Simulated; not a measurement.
Input and command of a calculation (plane waves; scalar-relativistic PAW potentials unless the input names others):

```yaml
crystal:
  lattice:
    - [3.0563393506, 0.0, 0.0]
    - [0.0, 3.0563393506, 0.0]
    - [0.0, 0.0, 3.4225962734]
  atoms:
    - { symbol: Ta, position: [0.5, 0.5, 0.5] }
    - { symbol: Ru, position: [0.0, 0.0, 0.0] }
basis:
  ecutwfc: 420
kpoints:
  mp_grid: { grid: [14, 14, 12] }
hamiltonian:
  xc: pbe
scf:
  occupations: { method: gaussian, width: 0.1 }
  mixing: { algorithm: anderson, beta: 0.005, ndim: 1 }
  max_iter: 100
output:
  forces: true
  eigenvalues: true
  stress: true
```

```bash
dft run input.yaml --threads 1 --pin off --max-ram 2560MiB --backend cpu --events-out ev --progress --plain --runs-dir out
```

Abridged log:
```
Basis set: ecut = 420 eV, 643 PW (Γ), exchange–correlation on 48×48×48 points (8 copies of the dense FFT grid, shifted against one another)
Bands: 19, of which v1, the nominal top of the filled ones, is band 15 counted from 1 (14 counted from 0)
Symmetry: 16 space group operations
k-points: 252 of 2352
SCF iter   1: F=—  HF=-15811.562478 eV  |F-HF|=—  |Δ(HF+E_count)|=         —  Δρ=4.26e-3  dr2=7.60e-3  ethr=1.77e-3  ⟨swp⟩=5.1  Hψ=20013  notcnv=0
SCF iter   2: F=—  HF=-15811.563488 eV  |F-HF|=—  |Δ(HF+E_count)|=   1.01e-3  Δρ=4.18e-3  dr2=7.15e-3  ethr=2.62e-5  ⟨swp⟩=2.1  Hψ=9356  notcnv=0
SCF iter   3: F=—  HF=-15811.563470 eV  |F-HF|=—  |Δ(HF+E_count)|=   1.75e-5  Δρ=4.15e-3  dr2=6.98e-3  ethr=2.46e-5  ⟨swp⟩=1.0  Hψ=4726  notcnv=0
SCF iter   4: F=—  HF=-15811.563453 eV  |F-HF|=—  |Δ(HF+E_count)|=   1.77e-5  Δρ=4.11e-3  dr2=6.83e-3  ethr=2.41e-5  ⟨swp⟩=1.0  Hψ=4726  notcnv=0
SCF iter   5: F=—  HF=-15811.563436 eV  |F-HF|=—  |Δ(HF+E_count)|=   1.70e-5  Δρ=4.08e-3  dr2=6.69e-3  ethr=2.36e-5  ⟨swp⟩=1.0  Hψ=4726  notcnv=0
SCF iter   6: F=—  HF=-15811.563419 eV  |F-HF|=—  |Δ(HF+E_count)|=   1.67e-5  Δρ=4.05e-3  dr2=6.54e-3  ethr=2.31e-5  ⟨swp⟩=1.0  Hψ=4726  notcnv=0
SCF iter   7: F=—  HF=-15811.563403 eV  |F-HF|=—  |Δ(HF+E_count)|=   1.64e-5  Δρ=4.01e-3  dr2=6.41e-3  ethr=2.26e-5  ⟨swp⟩=1.0  Hψ=4726  notcnv=0
SCF iter   8: F=—  HF=-15811.563387 eV  |F-HF|=—  |Δ(HF+E_count)|=   1.58e-5  Δρ=3.98e-3  dr2=6.27e-3  ethr=2.21e-5  ⟨swp⟩=1.0  Hψ=4726  notcnv=0
   ...
SCF iter  29: F=—  HF=-15811.563134 eV  |F-HF|=—  |Δ(HF+E_count)|=   9.25e-6  Δρ=3.39e-3  dr2=4.08e-3  ethr=1.43e-5  ⟨swp⟩=1.0  Hψ=4726  notcnv=0
SCF iter  30: F=—  HF=-15811.563125 eV  |F-HF|=—  |Δ(HF+E_count)|=   8.90e-6  Δρ=3.37e-3  dr2=4.00e-3  ethr=1.41e-5  ⟨swp⟩=1.0  Hψ=4726  notcnv=0
SCF iter  31: F=—  HF=-15811.563160 eV  |F-HF|=—  |Δ(HF+E_count)|=   3.50e-5  Δρ=3.34e-3  dr2=3.92e-3  ethr=3.45e-6  ⟨swp⟩=1.6  Hψ=11233  notcnv=0
Mixer restart at iter 31: flushing history
iteration 31: the SCF's residuals had fallen too slowly under its mixing. It goes on by minimising its free energy, and can end on another state than longer mixing would; under `scf.algorithm: density_mixing` no SCF does so, but by `scf.convergence.dm_fallback`
SCF iter  32: F=—  HF=-15811.562874 eV  |F-HF|=—  |Δ(HF+E_count)|=   2.86e-4  Δρ=8.90e-4  dr2=2.82e-4  ethr=3.45e-6  ⟨swp⟩=3.5  Hψ=31609  notcnv=0
SCF iter  33: F=—  HF=-15811.562764 eV  |F-HF|=—  |Δ(HF+E_count)|=   1.10e-4  Δρ=3.34e-4  dr2=4.45e-5  ethr=9.72e-7  ⟨swp⟩=2.8  Hψ=24284  notcnv=0
SCF iter  34: F=—  HF=-15811.562757 eV  |F-HF|=—  |Δ(HF+E_count)|=   6.95e-6  Δρ=5.22e-5  dr2=1.19e-6  ethr=1.54e-7  ⟨swp⟩=2.0  Hψ=17598  notcnv=0
SCF iter  35: F=-15811.562757 eV  HF=-15811.562757 eV  |F-HF|=1.53e-9  |Δ(HF+E_count)|=   4.62e-7  Δρ=2.91e-6  dr2=2.24e-9  ethr=3.45e-10  ⟨swp⟩=3.3  Hψ=18523  notcnv=0
SCF iter  36: F=-15811.562757 eV  HF=-15811.562757 eV  |F-HF|=1.52e-9  |Δ(HF+E_count)|=  7.28e-12  Δρ=2.91e-6  dr2=2.24e-9  ethr=7.73e-12  ⟨swp⟩=1.6  Hψ=17983  notcnv=0
SCF 1 converged in 36 iterations: F = -15811.562757 eV  dr2 = 2.24e-9
SCF converged after 36 iterations
Free energy (F): -15811.562757 eV
Harris-Foulkes:  -15811.562757 eV  (|F-HF|=1.52e-9)
Internal energy: -15811.554505 eV  (E = F + TS)
E sigma→0 (E₀):  -15811.558631 eV
Entropy (-TS):   -0.008252 eV (-4.126 meV/atom)
Fermi energy:    21.117215 eV
--- Forces (eV/Å), atoms counted from 1 ---
  atom   1  Ta     0.00000000     0.00000000     0.00000000
  atom   2  Ru     0.00000000     0.00000000     0.00000000
--- Stress (GPa, compression-positive) ---
       -0.003340       0.000000       0.000000
        0.000000      -0.003340       0.000000
        0.000000       0.000000       0.000542
  P = ⅓ Tr σ = -0.0020 GPa (-0.020 kbar)
```

One setting here is unusual or wrong in general: mixing far too weak (scf.mixing: not typed → {"algorithm": "anderson", "beta": 0.005, "ndim": 1}). For this cell it did little harm to the result: the run converged in 36 SCF iterations with an energy at zero smearing within 0.01 meV/atom of the reference's, pressure 0.00 GPa, largest force 0.000 eV/Å, no gap on the mesh. A reference run from the same start on usual settings converged with pressure 0.00 GPa, largest force 0.000 eV/Å, no gap on the mesh.

It took 59 s on 1 thread of Arm Neoverse V1, on a shared host, peak memory 0.6 GiB.